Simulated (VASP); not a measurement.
# MgO2 (Pa-3) in VASP: further runs

One crystal, MgO2, is run at these levels: PBE, r2SCAN; tasks: band structure.

Program: VASP 6.6.1. These are calculated values, not measurements. Logs are shortened: lines on timing, memory, paths and dates and some standing lists are left out, and cuts for length are marked.

**1. The crystal as given**

Symmetry: Pa-3, No. 205, cubic system. The conventional cell has a = 4.829 Å, b = 4.829 Å, c = 4.829 Å, α = 90.00°, β = 90.00°, γ = 90.00°. Mg (site symmetry -3) is surrounded by 6 O at 2.07 Å. Around O (site symmetry 3) lie 1 O at 1.50 Å.

The cell is a database's computed one.

**2. Band structure, PBE**

The input, INCAR:

```
SYSTEM = MgO2
PREC     = Accurate       ! precision mode
ENCUT    = 520            ! plane-wave cutoff, eV
EDIFF    = 1E-6           ! SCF threshold, eV
ISMEAR   = -1             ! smearing method
SIGMA    = 0.05           ! smearing width, eV
LREAL    = .FALSE.        ! projectors in reciprocal space
LASPH    = .TRUE.         ! aspherical terms in the spheres
NELM     = 100            ! most SCF steps
ALGO     = Normal         ! electronic algorithm
ISIF     = 2              ! what is computed and relaxed
LWAVE    = .FALSE.        ! write WAVECAR
LCHARG   = .FALSE.        ! write CHGCAR
GGA      = PE             ! functional
```

The input, KPOINTS:

```
regular mesh
0
G
  6 6 6
  0 0 0
```

The input, POSCAR:

```
MgO2
1.0
    4.8286124700      0.0000000000      0.0000000000
    0.0000000000      4.8286124700      0.0000000000
    0.0000000000      0.0000000000      4.8286124700
Mg O
4 8
Direct
    0.0000000000      0.0000000000      0.0000000000
    0.5000000000      0.0000000000      0.5000000000
    0.5000000000      0.5000000000      0.0000000000
    0.0000000000      0.5000000000      0.5000000000
    0.5894244400      0.9105755600      0.0894244400
    0.9105755600      0.0894244400      0.5894244400
    0.0894244400      0.5894244400      0.9105755600
    0.4105755600      0.4105755600      0.4105755600
    0.5894244400      0.5894244400      0.5894244400
    0.9105755600      0.4105755600      0.0894244400
    0.0894244400      0.9105755600      0.4105755600
    0.4105755600      0.0894244400      0.9105755600
```

The input, KPOINTS_OPT:

```
path GXMGRX,MR
10
line-mode
reciprocal
 0.0000000000  0.0000000000  0.0000000000  G
 0.0000000000  0.5000000000  0.0000000000  X

 0.0000000000  0.5000000000  0.0000000000  X
 0.5000000000  0.5000000000  0.0000000000  M

 0.5000000000  0.5000000000  0.0000000000  M
 0.0000000000  0.0000000000  0.0000000000  G

 0.0000000000  0.0000000000  0.0000000000  G
 0.5000000000  0.5000000000  0.5000000000  R

 0.5000000000  0.5000000000  0.5000000000  R
 0.0000000000  0.5000000000  0.0000000000  X

 0.5000000000  0.5000000000  0.0000000000  M
 0.5000000000  0.5000000000  0.5000000000  R
```

Potentials or basis: VASP PAW PBE potentials, release 54 (Mg, O).

Command:

```bash
> cat potpaw_PBE.54/Mg/POTCAR potpaw_PBE.54/O/POTCAR > POTCAR
> mpirun -np 1 vasp_std > vasp.out
```

OUTCAR:

```text
SYSTEM = MgO2
   PREC = Accurate
   ENCUT = 520
   EDIFF = 1E-6
   ISMEAR = -1
   LREAL = .FALSE.
   LASPH = .TRUE.
   NELM = 100
   ISIF = 2
   GGA = PE

 ion  position               nearest neighbor table
   1  0.000  0.000  0.000-   5 2.07   6 2.07   7 2.07  10 2.07  11 2.07  12 2.07   2 3.41   3 3.41
                             4 3.41   2 3.41   4 3.41   3 3.41   4 3.41   4 3.41   2 3.41   3 3.41
   2  0.500  0.000  0.500-   5 2.07   6 2.07   8 2.07   9 2.07  11 2.07  12 2.07   1 3.41   3 3.41
                             4 3.41   1 3.41   3 3.41   3 3.41   4 3.41   3 3.41   1 3.41   4 3.41
   3  0.500  0.500  0.000-   5 2.07   7 2.07   8 2.07   9 2.07  10 2.07  12 2.07   1 3.41   2 3.41
                             4 3.41   2 3.41   4 3.41   1 3.41   2 3.41   2 3.41   1 3.41   4 3.41
   4  0.000  0.500  0.500-   6 2.07   7 2.07   8 2.07   9 2.07  10 2.07  11 2.07   1 3.41   2 3.41
                             3 3.41   1 3.41   3 3.41   1 3.41   2 3.41   1 3.41   2 3.41   3 3.41
   5  0.589  0.911  0.089-  12 1.50   2 2.07   3 2.07   1 2.07
   6  0.911  0.089  0.589-  11 1.50   2 2.07   4 2.07   1 2.07
   7  0.089  0.589  0.911-  10 1.50   3 2.07   4 2.07   1 2.07
   8  0.411  0.411  0.411-   9 1.50   3 2.07   4 2.07   2 2.07
   9  0.589  0.589  0.589-   8 1.50   3 2.07   4 2.07   2 2.07
  10  0.911  0.411  0.089-   7 1.50   3 2.07   4 2.07   1 2.07
  11  0.089  0.911  0.411-   6 1.50   2 2.07   4 2.07   1 2.07
  12  0.411  0.089  0.911-   5 1.50   2 2.07   3 2.07   1 2.07

  LATTYP: Found a simple cubic cell.
 ALAT       =     4.8286124700

  Lattice vectors:

 A1 = (   4.8286124700,   0.0000000000,   0.0000000000)
 A2 = (   0.0000000000,   4.8286124700,   0.0000000000)
 A3 = (   0.0000000000,   0.0000000000,   4.8286124700)

Analysis of symmetry for initial positions (statically):
=====================================================================
 Subroutine PRICEL returns:
 Original cell was already a primitive cell.

 Routine SETGRP: Setting up the symmetry group for a
 simple cubic supercell.

 Subroutine GETGRP returns: Found 24 space group operations
 (whereof  6 operations were pure point group operations)
 out of a pool of 48 trial point group operations.

The static configuration has the point symmetry S_6 .
 The point group associated with its full space group is T_h .

Analysis of symmetry for dynamics (positions and initial velocities):
=====================================================================
 Subroutine PRICEL returns:
 Original cell was already a primitive cell.

 Routine SETGRP: Setting up the symmetry group for a
 simple cubic supercell.

 Subroutine GETGRP returns: Found 24 space group operations
 (whereof  6 operations were pure point group operations)
 out of a pool of 48 trial point group operations.

The dynamic configuration has the point symmetry S_6 .
 The point group associated with its full space group is T_h .

 Subroutine INISYM returns: Found 24 space group operations
 (whereof  6 operations are pure point group operations),
 and found     1 'primitive' translations

----------------------------------------------------------------------------------------

                                     Primitive cell

  volume of cell :     112.5815

  direct lattice vectors                    reciprocal lattice vectors
     4.828612470  0.000000000  0.000000000     0.207098831  0.000000000  0.000000000
     0.000000000  4.828612470  0.000000000     0.000000000  0.207098831  0.000000000
     0.000000000  0.000000000  4.828612470     0.000000000  0.000000000  0.207098831

  length of vectors
     4.828612470  4.828612470  4.828612470     0.207098831  0.207098831  0.207098831

  position of ions in fractional coordinates (direct lattice)
     0.000000000  0.000000000  0.000000000
     0.500000000  0.000000000  0.500000000
     0.500000000  0.500000000  0.000000000
     0.000000000  0.500000000  0.500000000
     0.589424440  0.910575560  0.089424440
     0.910575560  0.089424440  0.589424440
     0.089424440  0.589424440  0.910575560
     0.410575560  0.410575560  0.410575560
     0.589424440  0.589424440  0.589424440
     0.910575560  0.410575560  0.089424440
     0.089424440  0.910575560  0.410575560
     0.410575560  0.089424440  0.910575560

  ion indices of the primitive-cell ions
   primitive index   ion index
                 1           1
                 2           2
                 3           3
                 4           4
                 5           5
                 6           6
                 7           7
                 8           8
                 9           9
                10          10
                11          11
                12          12

----------------------------------------------------------------------------------------

 KPOINTS: regular mesh

Automatic generation of k-mesh.
 Grid dimensions read from file:
 generate k-points for:    6    6    6

 Generating k-lattice:

  Cartesian coordinates                     Fractional coordinates (reciprocal lattice)
     0.034516472  0.000000000  0.000000000     0.166666667  0.000000000  0.000000000
     0.000000000  0.034516472  0.000000000     0.000000000  0.166666667  0.000000000
     0.000000000  0.000000000  0.034516472     0.000000000  0.000000000  0.166666667

  Length of vectors
     0.034516472  0.034516472  0.034516472

  Shift w.r.t. Gamma in fractional coordinates (k-lattice)
     0.000000000  0.000000000  0.000000000

 Subroutine IBZKPT returns following result:
 ===========================================

 Found     24 irreducible k-points:

 Following reciprocal coordinates:
            Coordinates               Weight
  0.000000  0.000000  0.000000      1.000000
  0.166667  0.000000  0.000000      6.000000
  0.333333  0.000000  0.000000      6.000000
  0.500000  0.000000  0.000000      3.000000
  0.166667  0.166667  0.000000     12.000000
  0.333333  0.166667  0.000000     12.000000
[... 16 lines left out ...]
  0.500000  0.500000  0.333333      6.000000
  0.500000  0.500000  0.500000      1.000000
   k-points           NKPTS =     24   k-points in BZ     NKDIM =     24   number of bands    NBANDS=     35
   number of dos      NEDOS =    301   number of ions     NIONS =     12
   total plane-waves  NPLWV =  46656
   dimension x,y,z NGX =    36 NGY =   36 NGZ =   36
   dimension x,y,z NGXF=    72 NGYF=   72 NGZF=   72
   ions per type =               4   8
   NGX,Y,Z   is equivalent  to a cutoff of  12.39, 12.39, 12.39 a.u.
   NGXF,Y,Z  is equivalent  to a cutoff of  24.79, 24.79, 24.79 a.u.
 SYSTEM =  MgO2
   PREC   = accura    normal or accurate (medium, high low for compatibility)
   ISTART =      0    job   : 0-new  1-cont  2-samecut
   ICHARG =      2    charge: 1-file 2-atom 10-const
   ISPIN  =      1    spin polarized calculation?
   LNONCOLLINEAR =      F non collinear calculations
   LSORBIT =      F    spin-orbit coupling
   LASPH  =      T    aspherical Exc in radial PAW
   ENCUT  =  520.0 eV  38.22 Ry    6.18 a.u.   8.98  8.98  8.98*2*pi/ulx,y,z
   NELM   =    100;   NELMIN=  2; NELMDL= -5     # of ELM steps
   EDIFF  = 0.1E-05   stopping-criterion for ELM
   LREAL  =      F    real-space projection
   EDIFFG = 0.1E-04   stopping-criterion for IOM
   NSW    =      0    number of steps for IOM
   IBRION =     -1    ionic relax: 0-MD 1-quasi-New 2-CG
   NFREE  =      0    steps in history (QN), initial steepest desc. (CG)
   ISIF   =      2    stress and relaxation
   ISYM   =      2    0-nonsym 1-usesym 2-fastsym
   POTIM  = 0.5000    time-step for ionic-motion
   TEBEG  =    0.0;   TEEND  =   0.0 temperature during run
   PSTRESS=    0.0 pullay stress
   NELECT =      56.0000    total number of electrons
   NUPDOWN=      -1.0000    fix difference up-down
   EMIN   =  10.00;   EMAX   =-10.00  energy-range for DOS
   EFERMI =   0.00;   METHOD = LEGACY
   ISMEAR =    -1;   SIGMA  =   0.05  broadening in eV -4-tet -1-fermi 0-gaus
   EFERMI_NEDOS =   21; number of points for ismear=-14 and -15
   IALGO  =     38    algorithm
   IMIX   =      4    mixing-type and parameters
     AMIX     =   0.40;   BMIX     =  1.00
     AMIX_MAG =   1.60;   BMIX_MAG =  1.00
  volume/ion in A,a.u.               =       9.38        63.31
  Fermi-wavevector in a.u.,A,eV,Ry     =   1.297125  2.451211 22.892254  1.682533
  Thomas-Fermi vector in A             =   2.428537
   LORBIT       =      0    0 simple, 1 ext, 2 COOP (PROOUT), +10 PAW based schemes
   GGA     = PE    functional components
   LHFCALC =     F    Hartree Fock is set to
   AEXX    =    0.0000 exact exchange contribution
   IVDW    =     0    specifies the selected vdW correction
   LEPSILON=     F    determine dielectric tensor
   LRPA    =     F    only Hartree local field effects (RPA)
 non-spin polarized calculation
  energy-cutoff  :      520.00
  volume of cell :      112.58
 maximum number of plane-waves:      3068
   NGX = 17   NGY = 17   NGZ = 17

 number of electron      56.0000108 magnetization

 Free energy of the ion-electron system (eV)
  ---------------------------------------------------
  ext. energy  EPLUGINS =         0.00000000
  ---------------------------------------------------
  free energy    TOTEN  =       -66.20586364 eV

  energy without entropy =      -66.20586364  energy(sigma->0) =      -66.20586364

 E-fermi :   4.1257     XC(G=0): -10.7868

 val. band max:        2.9457505878   @ k =   0.0000   0.0000   0.0000
 cond. band min:       6.8992118977   @ k =   0.3333   0.1667   0.1667
 fundamental gap:      3.9534613099
 Fermi energy:         4.1256619331

 k-point     1 :       0.0000    0.0000    0.0000
  band No.  band energies     occupation
      1     -18.1871      2.00000
      2     -17.3814      2.00000
      3     -17.3814      2.00000
      4     -17.3814      2.00000
      5     -11.7998      2.00000
      6     -11.7998      2.00000
[... 27 lines left out ...]
     34      13.9482      0.00000
     35      13.9482      0.00000
[... 843 lines left out ...]
      5     -11.8276      2.00000
      6     -11.8276      2.00000
[... 27 lines left out ...]
     34      12.4931      0.00000
     35      12.4931      0.00000

------------------------ aborting loop because EDIFF is reached ----------------------------------------

  FORCE on cell =-STRESS in cart. coord.  units (eV):
  Direction    XX          YY          ZZ          XY          YZ          ZX
  --------------------------------------------------------------------------------------
  -------------------------------------------------------------------------------------
  Total        3.7207030      3.7207030      3.7207030      0.0000000      0.0000000      0.0000000
  in kB       52.9503131     52.9503131     52.9503131      0.0000000      0.0000000      0.0000000
  external PRESSURE =      52.9503131 kB  Pullay stress =       0.0000000 kB

 VOLUME and BASIS-vectors are now :
 -----------------------------------------------------------------------------
  energy-cutoff  :      520.00
  volume of cell :      112.58
      direct lattice vectors                 reciprocal lattice vectors
     4.828612470  0.000000000  0.000000000     0.207098831  0.000000000  0.000000000
     0.000000000  4.828612470  0.000000000     0.000000000  0.207098831  0.000000000
     0.000000000  0.000000000  4.828612470     0.000000000  0.000000000  0.207098831

 POSITION                                       TOTAL-FORCE (eV/Angst)
 -----------------------------------------------------------------------------------
      0.00000      0.00000      0.00000         0.000000     -0.000000      0.000000
      2.41431      0.00000      2.41431         0.000000     -0.000000      0.000000
      2.41431      2.41431      0.00000         0.000000     -0.000000      0.000000
      0.00000      2.41431      2.41431         0.000000     -0.000000      0.000000
      2.84610      4.39682      0.43180         0.049725     -0.049725      0.049725
      4.39682      0.43180      2.84610        -0.049725      0.049725      0.049725
      0.43180      2.84610      4.39682         0.049725      0.049725     -0.049725
      1.98251      1.98251      1.98251        -0.049725     -0.049725     -0.049725
      2.84610      2.84610      2.84610         0.049725      0.049725      0.049725
      4.39682      1.98251      0.43180        -0.049725     -0.049725      0.049725
      0.43180      4.39682      1.98251         0.049725     -0.049725     -0.049725
      1.98251      0.43180      4.39682        -0.049725      0.049725     -0.049725
 -----------------------------------------------------------------------------------
    total drift:                                0.000000      0.000000      0.000000

  FREE ENERGIE OF THE ION-ELECTRON SYSTEM (eV)
  ---------------------------------------------------
  free  energy   TOTEN  =       -66.2058636397 eV

  energy  without entropy=      -66.2058636397  energy(sigma->0) =      -66.20586364
```

Wall time 2.2 min (1 thread of Intel Xeon Platinum 8488C (Sapphire Rapids), shared host); peak memory 0.26 GiB.

Results:

```yaml
Free_energy: -66.2059 eV
Pressure: 5.3 GPa
Largest_force: 0.086 eV/Å
Band_gap_on_the_k_mesh: 3.95 eV, indirect (least direct gap 4.08 eV)
Band_gap_along_the_path: 3.94 eV, indirect (least direct gap 4.06 eV)
```

Forces in eV/Å, atoms in the order of the input:
```
Mg   0.000  0.000  0.000
Mg   0.000  0.000  0.000
Mg   0.000  0.000  0.000
Mg   0.000  0.000  0.000
O    0.050 -0.050  0.050
O   -0.050  0.050  0.050
O    0.050  0.050 -0.050
O   -0.050 -0.050 -0.050
O    0.050  0.050  0.050
O   -0.050 -0.050  0.050
O    0.050 -0.050 -0.050
O   -0.050  0.050 -0.050
```

Levels at the corners of the path, in eV from the valence-band top:
| point | band 25 | band 26 | band 27 | band 28 | band 29 | band 30 | band 31 | band 32 |
| --- | --- | --- | --- | --- | --- | --- | --- | --- |
| Γ | -0.49 | -0.49 | 0.00 | 0.00 | 4.57 | 4.58 | 4.58 | 4.58 |
| X | -0.71 | -0.71 | -0.12 | -0.12 | 4.01 | 4.01 | 4.44 | 4.44 |
| X | -0.71 | -0.71 | -0.12 | -0.12 | 4.01 | 4.01 | 4.44 | 4.44 |
| M | -0.49 | -0.49 | -0.49 | -0.49 | 4.22 | 4.22 | 4.22 | 4.22 |
| M | -0.49 | -0.49 | -0.49 | -0.49 | 4.22 | 4.22 | 4.22 | 4.22 |
| Γ | -0.49 | -0.49 | 0.00 | 0.00 | 4.57 | 4.58 | 4.58 | 4.58 |
| Γ | -0.49 | -0.49 | 0.00 | 0.00 | 4.57 | 4.58 | 4.58 | 4.58 |
| R | -0.56 | -0.56 | -0.56 | -0.56 | 4.51 | 4.51 | 4.51 | 4.51 |
| R | -0.56 | -0.56 | -0.56 | -0.56 | 4.51 | 4.51 | 4.51 | 4.51 |
| X | -0.71 | -0.71 | -0.12 | -0.12 | 4.01 | 4.01 | 4.44 | 4.44 |
| M | -0.49 | -0.49 | -0.49 | -0.49 | 4.22 | 4.22 | 4.22 | 4.22 |
| R | -0.56 | -0.56 | -0.56 | -0.56 | 4.51 | 4.51 | 4.51 | 4.51 |

PBE gaps usually lie below the measured ones, often by a third to a half.

[end of part 1 of 2]
